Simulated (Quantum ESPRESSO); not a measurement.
Li3Sb:

```
Sb Li
1.0
     0.00000    3.27246    3.27246
     3.27246    0.00000    3.27246
     3.27246    3.27246    0.00000
Sb Li
1 3
Direct
  0.00000 0.00000 0.00000
  0.25000 0.25000 0.25000
  0.75000 0.75000 0.75000
  0.50000 0.50000 0.50000
```

The cell comes from a database or a generator and needn't be the stable form of this composition.

Base run:

- Program: Quantum ESPRESSO 7.5
- Functional: LDA
- Potentials or basis: GBRV 1.5 LDA
- Cutoff: 612 eV
- Density cutoff: 4898 eV
- k mesh: 7 × 7 × 7
- Occupations: fermi-dirac, width 0.05 eV
- Spin: no spin polarisation

Its results: band gap on the k mesh 0.83 eV, indirect (least direct gap 2.25 eV); pressure -2.5 GPa.

The run is repeated on the same cell with these changes: functional from LDA to PBEsol; potentials or basis from GBRV 1.5 LDA to GBRV 1.5 PBEsol. What comes out?

Band gap on the k mesh 0.81 eV, indirect (least direct gap 2.27 eV); pressure -0.9 GPa.

Caveats: spin-orbit coupling is left out, which moves the levels of the heavy elements; the mesh misses the band edges, which the band path finds closer together.

Wall time of the runs with 4 atoms in the input: LDA band structure, 24 s; PBEsol band structure, 25 s. They ran on 2 MPI ranks of Intel Xeon 6975P-C (Granite Rapids). Each time covers all that its run computed. The hosts were shared with other jobs.
